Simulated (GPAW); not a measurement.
Runs of GPAW 26.7.0 on ZrO2. It takes space group Fm-3m (No. 225, cubic). Conventional cell: a = 5.090 Å, b = 5.090 Å, c = 5.090 Å, α = 90.00°, β = 90.00°, γ = 90.00°. Around Zr (site symmetry m-3m) lie 8 O at 2.20 Å. O (site symmetry -43m) has 4 Zr at 2.20 Å as nearest neighbours. Measurements of this composition are mostly on another form, of space group No. 14.

```tsv
task	level	potentials or basis	spin	cell	k mesh	smearing	band path	band points	spin axis theta (degrees)	spin axis phi (degrees)	soc after scf	gap on the mesh (eV)	pressure (GPa)	relaxed volume (Å³/atom)
band structure	PBEsol	PAW data sets generated in the run's folder for this functional, pw	SOC, no magnetisation	as given	7 × 7 × 7	fermi-dirac 0.05 eV	GXWKGLUWLK,UX	80	0	0	second variation	3.37	-5.6	-
relaxation of cell and atoms	BLYP	PAW data sets generated in the run's folder for this functional, pw	off	relaxed	9 × 9 × 9	fermi-dirac 0.05 eV	-	-	-	-	-	3.39	0.2	11.33
relaxation of cell and atoms	revPBE	the program's PAW data sets (release 1.2.1) made for this functional, pw	off	relaxed	9 × 9 × 9	fermi-dirac 0.05 eV	-	-	-	-	-	3.37	-0.1	(d)
relaxation of cell and atoms	PBEsol	PAW data sets generated in the run's folder for this functional, pw	off	relaxed to -2 GPa	9 × 9 × 9	fermi-dirac 0.05 eV	-	-	-	-	-	3.37	-2.0	-
band structure	revPBE	the program's PAW data sets (release 1.2.1) made for this functional, pw	off	as given	9 × 9 × 9	fermi-dirac 0.05 eV	GXWKGLUWLK,UX	100	-	-	-	(b)	(a)	-
single point	PBE	GPAW PAW data sets (gpaw-data 1.2.1), pw	off	as given	9 × 9 × 9	gaussian 0.011 eV	-	-	-	-	-	3.41	1.7	-
relaxation of cell and atoms	LDA	the program's PAW data sets (release 1.2.1) made for this functional, pw	off	relaxed to 20 GPa	9 × 9 × 9	fermi-dirac 0.05 eV	-	-	-	-	-	3.59	19.7	-
band structure	BLYP	PAW data sets generated in the run's folder for this functional, pw	off	as given	9 × 9 × 9	fermi-dirac 0.05 eV	GXWKGLUWLK,UX	100	-	-	-	3.48	7.5	-
band structure	PBE	GPAW PAW data sets (gpaw-data 1.2.1), pw	off	as given	9 × 9 × 9	fermi-dirac 0.05 eV	GXWKGLUWLK,UX	60	-	-	-	3.41	1.7	-
band structure	RPBE	the program's PAW data sets (release 1.2.1) made for this functional, pw	off	as given	9 × 9 × 9	fermi-dirac 0.05 eV	GXWKGLUWLK,UX	100	-	-	-	(c)	6.9	-
band structure	LDA	the program's PAW data sets (release 1.2.1) made for this functional, pw	off	as given	9 × 9 × 9	fermi-dirac 0.05 eV	GXWKGLUWLK,UX	100	-	-	-	3.30	-12.1	-
band structure	r2SCAN	GPAW PAW data sets (gpaw-data 1.2.1), pw	off	as given	9 × 9 × 9	fermi-dirac 0.05 eV	GXWKGLUWLK,UX	60	-	-	-	3.95	-1.5	-
```

Alike in all rows: cutoff (eV) 800.

**Question.** Estimate the missing entries.

**Answer.** (a) 5.5; (b) 3.43; (c) 3.45; (d) 11.25.

Caveats: an odd mesh through Γ misses points on the zone boundary, where band edges often lie (some runs); the real-space grid changes only in steps as the cell moves (some runs); spin-orbit coupling was added after a scalar SCF, so levels and gaps hold it while energy, forces, pressure and moments don't (some runs); this program's spin-orbit splittings come out too wide for heavy elements (some runs); the mesh misses the band edges, which the band path finds closer together (some runs); the PAW data sets were made with another functional, which shifts forces and pressure a little (some runs).

A k mesh can miss the band edges, and rows without SOC leave out spin-orbit coupling on Zr.

Time and hardware: 12 timed runs behind this (inputs of 3 atoms) took 24 s to 3.7 min of wall time each (median 64 s), on one thread of Arm Neoverse V2. Among them: PBE single point, 24 s; PBEsol band structure, 50 s; PBEsol cell relaxation, 64 s; RPBE band structure, 65 s; LDA cell relaxation, 84 s; revPBE cell relaxation, 3.7 min. Each time covers all that its run computed. The hosts were shared, so the times are rough.
